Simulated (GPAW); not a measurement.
# CdO (P6_3mc) in GPAW: notebook, part 2 of 2

GPAW 26.7.0. The steps go on from the part before.

## Step 4: Relaxation of cell and atoms, PBE, target pressure 5 GPa, at which the enthalpy is minimised

run.py

```python
from ase import Atoms
from ase.filters import FrechetCellFilter
from ase.io import write
from ase.optimize import BFGS
from ase.units import GPa
from gpaw import GPAW, PW

atoms = Atoms(['Cd', 'Cd', 'O', 'O'],
              cell=[[3.6438946123, 0.0, 0.0],
                    [-1.8219473062, 3.155705303, 0.0],
                    [0.0, 0.0, 5.72849411]],
              scaled_positions=[[0.3333333333, 0.6666666667, 0.99866152],
                                [0.6666666667, 0.3333333333, 0.49866152],
                                [0.3333333333, 0.6666666667, 0.38623848],
                                [0.6666666667, 0.3333333333, 0.88623848]],
              pbc=True)

calc = GPAW(mode=PW(800),
            xc='PBE',
            kpts={'size': (5, 5, 3), 'gamma': True},
            occupations={'name': 'fermi-dirac', 'width': 0.05},
            nbands=31,
            convergence={'density': 1e-05, 'forces': 0.0001},
            maxiter=150,
            txt='gpaw.txt')
atoms.calc = calc
opt = BFGS(FrechetCellFilter(atoms, scalar_pressure=5 * GPa), trajectory='relax.traj', logfile='-')
done = opt.run(fmax=0.02, steps=60)
calc.write('gs.gpw')
write('result.traj', atoms)
print('Converged:', done)
print('Cell:', atoms.cell.cellpar().round(4))
print('Volume:', round(atoms.get_volume(), 4))
print(atoms.get_scaled_positions().round(5))
```

Potentials or basis: GPAW PAW data sets (gpaw-data 1.2.1), pw.

The run is started by

```console
$ OMP_NUM_THREADS=1 python run.py
```

gpaw.txt:

```text
__  _  _
 | _ |_)|_||  |
 |__||  | ||/\| - 26.7.0

Input parameters:
  mode=PW(ecut=800.0),
  convergence={'density': 1e-05, 'forces': 0.0001},
  kpts=MonkhorstPack(size=(5, 5, 3), gamma=True),
  maxiter=150,
  nbands=31,
  occupations=Occupations(name='fermi-dirac', width=0.05),
  xc=XC(name='PBE')

Diagonalizing LCAO Hamiltonian
Converting LCAO to pw mode

        Cd
           O

        O  Cd

Atoms  # Å, Bohr magnetons
|   | symbol |         x |        y |        z |    initial magnetic moments |
|---|--------|-----------|----------|----------|-----------------------------|
| 0 |     Cd | -0.000000 | 2.103804 | 5.720827 | ( 0.0000,  0.0000,  0.0000) |
| 1 |     Cd |  1.821947 | 1.051902 | 2.856580 | ( 0.0000,  0.0000,  0.0000) |
| 2 |      O | -0.000000 | 2.103804 | 2.212565 | ( 0.0000,  0.0000,  0.0000) |
| 3 |      O |  1.821947 | 1.051902 | 5.076812 | ( 0.0000,  0.0000,  0.0000) |

Unit cell  # Å
| periodic |         x |        y |        z |  lengths |     angles |
|----------|-----------|----------|----------|----------|------------|
|      yes |  3.643895 | 0.000000 | 0.000000 | 3.643895 |  90.000000 |
|      yes | -1.821947 | 3.155705 | 0.000000 | 3.643895 |  90.000000 |
|      yes |  0.000000 | 0.000000 | 5.728494 | 5.728494 | 120.000000 |

Number of symmetries: 6
Symmetry operations  # r_c * U_cc + t_c -> r_c
|   | kind |            matrix            |
|---|------|------------------------------|
[... 468 lines left out ...]
| 1 |     Cd |  1.805566 | 1.042444 | 2.829760 | ( 0.0000,  0.0000,  0.0000) |
| 2 |      O | -0.000000 | 2.084888 | 2.193473 | ( 0.0000,  0.0000,  0.0000) |
| 3 |      O |  1.805566 | 1.042444 | 5.031782 | ( 0.0000,  0.0000,  0.0000) |

Unit cell  # Å
| periodic |         x |         y |         z |  lengths |     angles |
|----------|-----------|-----------|-----------|----------|------------|
|      yes |  3.611132 |  0.000000 |  0.000000 | 3.611132 |  90.000000 |
|      yes | -1.805566 |  3.127332 | -0.000000 | 3.611132 |  90.000000 |
|      yes | -0.000000 | -0.000000 |  5.676619 | 5.676619 | 120.000000 |

Number of symmetries: 6
Symmetry operations  # r_c * U_cc + t_c -> r_c
|   | kind |            matrix            |
|---|------|------------------------------|
| 0 |  σ   |  1, 1, 0,  0,-1, 0,  0, 0, 1 |
| 1 |  E   |  1, 0, 0,  0, 1, 0,  0, 0, 1 |
| 2 |  C3  |  0, 1, 0, -1,-1, 0,  0, 0, 1 |
| 3 |  σ   |  0,-1, 0, -1, 0, 0,  0, 0, 1 |
| 4 |  σ   | -1, 0, 0,  1, 1, 0,  0, 0, 1 |
| 5 |  C3  | -1,-1, 0,  1, 0, 0,  0, 0, 1 |
[... 134 lines left out ...]
SCF iterations
|iter     | |      energy | eigst |  dens |force |
|---------|-|-------------|-------|-------|------|
|iter:   1| |  -16.377600 | -1.37 |       |      |
|iter:   2| |  -16.351576 | -3.76 | -1.66 |      |
|iter:   3| |  -16.282364 | -2.78 | -1.73 |      |
|iter:   4| |  -16.282848 | -4.07 | -2.51 |      |
|iter:   5| |  -16.283410c| -4.84 | -2.84 |      |
|iter:   6| |  -16.283486c| -5.13 | -3.18 |      |
|iter:   7| |  -16.283487c| -7.24 | -4.30 |      |
|iter:   8| |  -16.283487c| -7.53c| -4.81 |      |
|iter:   9| |  -16.283487c| -7.81c| -5.04c|      |
|iter:  10| |  -16.283487c| -8.41c| -5.57c|-3.18 |
|iter:  11| |  -16.283487c| -9.37c| -6.10c|-4.21c|

Converged in 11 steps
Energy contributions relative to reference atoms: (reference = -308427.941275)

Energy contributions:
  Kinetic:          56.884309
  Coulomb:         -51.309915
  Zero:              0.423414
  External:          0.000000
  Xc:              -22.279771
  Entropy:          -0.003049
  Spinorbit:         0.000000
  ----------------------------
  Free energy:     -16.285012
  Extrapolated:    -16.283487
[... 38 lines left out ...]
Forces  # eV/Ang
|        x |        y |        z |
|----------|----------|----------|
| -0.00000 |  0.00000 | -0.00896 |  # Cd   0
| -0.00000 |  0.00000 | -0.00892 |  # Cd   1
|  0.00000 |  0.00000 |  0.00892 |  # O    2
|  0.00000 | -0.00000 |  0.00892 |  # O    3

# Writing to gs.gpw (mode='')
```

What came out:

* Free energy: -16.2850 eV
* Relaxed volume: 16.03 Å³/atom
* Relaxed cell: a = 3.611 Å, b = 3.611 Å, c = 5.677 Å, α = 90.00°, β = 90.00°, γ = 120.00°
* Space group after relaxing (to 0.05 Å): P6_3mc (No. 186)
* Energy change on relaxing (the enthalpy is what falls): +10.0 meV/atom
* Ionic steps: 3
* Pressure after relaxing: 5.1 GPa
* Largest force after relaxing: 0.009 eV/Å
* Band gap on the k mesh: none (metal or under the smearing width)

Forces on the atoms (eV/Å):
```
Cd   0.000  0.000 -0.009
Cd   0.000  0.000 -0.009
O    0.000  0.000  0.009
O    0.000  0.000  0.009
```

Stress tensor (GPa, compression positive):
```
5.19 0.00 0.00
0.00 5.19 0.00
0.00 0.00 4.86
```

The path:
| step | energy change (eV) | largest force (eV/Å) | pressure (GPa) | volume (Å³) |
| --- | --- | --- | --- | --- |
| 1 | 0.0000 | 0.0068 | 2.09 | 65.87 |
| 2 | 0.0030 | 0.0071 | 2.43 | 65.66 |
| 3 | 0.0400 | 0.0090 | 5.08 | 64.11 |

Final structure:
```cif
data_structure
_symmetry_space_group_name_H-M 'P 1'
_symmetry_Int_Tables_number 1
_cell_length_a 3.6111
_cell_length_b 3.6111
_cell_length_c 5.6766
_cell_angle_alpha 90.000
_cell_angle_beta 90.000
_cell_angle_gamma 120.000
_cell_volume 64.11
loop_
_atom_site_label
_atom_site_type_symbol
_atom_site_fract_x
_atom_site_fract_y
_atom_site_fract_z
_atom_site_occupancy
Cd1 Cd 0.33333 0.66667 0.99849 1
Cd2 Cd 0.66667 0.33333 0.49849 1
O1 O 0.33333 0.66667 0.38640 1
O2 O 0.66667 0.33333 0.88640 1
```

Caveat: the k mesh is coarse (spacing up to 0.40 Å⁻¹), so the values aren't converged; the real-space grid changes only in steps as the cell moves.

## Step 5: Overview

| cell | target pressure | gap on the mesh (eV) | pressure (GPa) | largest force (eV/Å) |
| --- | --- | --- | --- | --- |
| relaxed | - | none | 0.1 | 0.01 |
| relaxed to 2 GPa | 2 GPa | none | 2.1 | 0.01 |
| relaxed to 5 GPa | 5 GPa | none | 5.1 | 0.01 |

Alike in all rows: task relaxation of cell and atoms; level PBE; potentials or basis GPAW PAW data sets (gpaw-data 1.2.1), pw; no spin polarisation; k mesh 5 × 5 × 3; cutoff (eV) 800; smearing fermi-dirac 0.05 eV; the mesh is coarse, so values aren't converged.

Caveats: all runs use coarse meshes; the real-space grid changes only in steps as the cell moves; the relaxation stopped at its first step, so nothing moved (some runs).

Absolute energies hang on the potentials; compare differences alone.
